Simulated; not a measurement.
## ZrO2 with yttrium replacing Zr: Gradients around a point defect

Defect: yttrium replacing Zr, cell charge -1, 48 atoms; a supercell of ZrO2 (baddeleyite type, P2_1/c) built from a measured structure from the Crystallography Open Database (COD), with the ions relaxed around the defect (PBE).

```cif
data_structure
_symmetry_space_group_name_H-M 'P 1'
_symmetry_Int_Tables_number 1
_cell_length_a 9.5116
_cell_length_b 8.5476
_cell_length_c 9.5116
_cell_angle_alpha 110.811
_cell_angle_beta 113.593
_cell_angle_gamma 108.187
_cell_volume 561.59
loop_
_atom_site_label
_atom_site_type_symbol
_atom_site_fract_x
_atom_site_fract_y
_atom_site_fract_z
_atom_site_occupancy
Y1 Y 0.12335 0.24431 0.15634 1
Zr2 Zr 0.62450 0.74284 0.15819 1
Zr3 Zr 0.62656 0.24395 0.65996 1
Zr4 Zr 0.12444 0.74267 0.65904 1
Zr5 Zr 0.41505 0.50666 0.63060 1
Zr6 Zr 0.91434 0.00345 0.62932 1
Zr7 Zr 0.91641 0.50945 0.13361 1
Zr8 Zr 0.41804 0.00854 0.13352 1
Zr9 Zr 0.87281 0.75583 0.83906 1
Zr10 Zr 0.37331 0.25655 0.83879 1
Zr11 Zr 0.37459 0.75766 0.34115 1
Zr12 Zr 0.87593 0.25706 0.34110 1
Zr13 Zr 0.58299 0.49053 0.36544 1
Zr14 Zr 0.08279 0.99446 0.36695 1
Zr15 Zr 0.08436 0.49414 0.86874 1
Zr16 Zr 0.58296 0.99412 0.86786 1
O17 O 0.35122 0.20593 0.21579 1
O18 O 0.83792 0.70353 0.21113 1
O19 O 0.84017 0.20470 0.70934 1
O20 O 0.33905 0.70535 0.70926 1
O21 O 0.50186 0.54465 0.88333 1
O22 O 0.99826 0.02939 0.87011 1
O23 O 0.00803 0.54671 0.38635 1
O24 O 0.50690 0.04461 0.38594 1
O25 O 0.66122 0.79695 0.79518 1
O26 O 0.16015 0.29498 0.79169 1
O27 O 0.16349 0.79978 0.29990 1
O28 O 0.66378 0.29566 0.29029 1
O29 O 0.49387 0.45323 0.11328 1
O30 O 0.99058 0.94194 0.11299 1
O31 O 0.99529 0.45485 0.61533 1
O32 O 0.49888 0.95692 0.61748 1
O33 O 0.61994 0.46465 0.60372 1
O34 O 0.11947 0.96429 0.60275 1
O35 O 0.11975 0.47750 0.10303 1
O36 O 0.61966 0.96265 0.10189 1
O37 O 0.13883 0.28743 0.41531 1
O38 O 0.63894 0.78532 0.40371 1
O39 O 0.63734 0.28856 0.90433 1
O40 O 0.13962 0.78505 0.90585 1
O41 O 0.38936 0.54681 0.40598 1
O42 O 0.87773 0.03419 0.39480 1
O43 O 0.87903 0.53475 0.89558 1
O44 O 0.38010 0.03647 0.89652 1
O45 O 0.85875 0.70521 0.58658 1
O46 O 0.36248 0.21376 0.59405 1
O47 O 0.36263 0.71427 0.09456 1
O48 O 0.85327 0.21771 0.09424 1
```

Atoms are numbered from 1 in the order listed; like atoms form one site, named after its first atom.

The defect sits at fractional position (0.1234, 0.2443, 0.1563).

Level of theory: DFT, PBE, plane waves and PAW (field gradients read without the response of the frozen cores, which leaves them typically 4 to 6 % off), scalar-relativistic, 420 eV cutoff, Γ-centred 3×4×3 k-points, Fermi–Dirac smearing 0.01 eV, cell charge -1.

Conventions: |V_zz| ≥ |V_yy| ≥ |V_xx|, η = (V_xx − V_yy)/V_zz, C_Q = eQV_zz/h.

Moments used: Q(17O) = -25.58 mb; Q(91Zr) = -176.0 mb. A dash for C_Q marks nuclei without such a moment.

(1) List the sites by distance from the defect with their parameters.

Answers

(1) The run is not spin-polarised.

```
site  atoms alike  distance (Å)  V_zz (10²¹ V/m²)     η  C_Q (MHz)
   Y            1          0.00              5.40  0.22          –
 O22            1          2.17             -1.72  0.89       1.06
 O17            1          2.17              0.71  0.56     -0.437
 O35            1          2.23             -1.86  0.68       1.15
 O30            1          2.29              1.49  0.89     -0.925
 O37            1          2.29             -1.56  0.33      0.962
 O48            1          2.31              0.84  0.50     -0.518
 O41            1          2.34             -2.60  0.37       1.61
 Zr9            1          3.36              5.65  0.34      -24.0
 Zr2            1          5.30              6.00  0.33      -25.5
 O21            1          5.39              1.21  0.96     -0.748
```

The nearest sites are listed, then the nearest (where missing) and the farthest of each element: 11 of 48 sites, with |V_zz| up to 7.06 on the others.

In the pure host the sites of O and Zr aren't cubic and carry a gradient already, which isn't given here, so their values aren't the defect's effect alone.

The impurity has 7 O at 2.17–2.34 Å.

The defect repeats with the cell of 48 atoms, so it feels its images. Zr2 and O21 lie about as near to a second image as to the first, so V_zz and η there (zeros too) aren't those beside a lone defect. A uniform background compensates the cell's charge. Without spin–orbit coupling (the program notes it for Y and Zr) the gradients can shift by some per cent, and by up to a factor of two, as the program warns. The cell keeps the host's lattice, and with the defect in it the PBE pressure is 5 GPa (in a charged cell this depends on the convention for the mean potential). Where η is near 1 the sign of V_zz means little.

The run behind this (48 atoms in its input) took 4.8 min of wall time on 4 threads of Intel Xeon 6975P-C (Granite Rapids), with a peak memory of 4.4 GiB. The command was `dft run input.yaml --threads 4 --pin off --max-ram 8192MiB --backend cpu --events-out ev --progress --plain --runs-dir out`. The machine was shared, and the program was a development build.
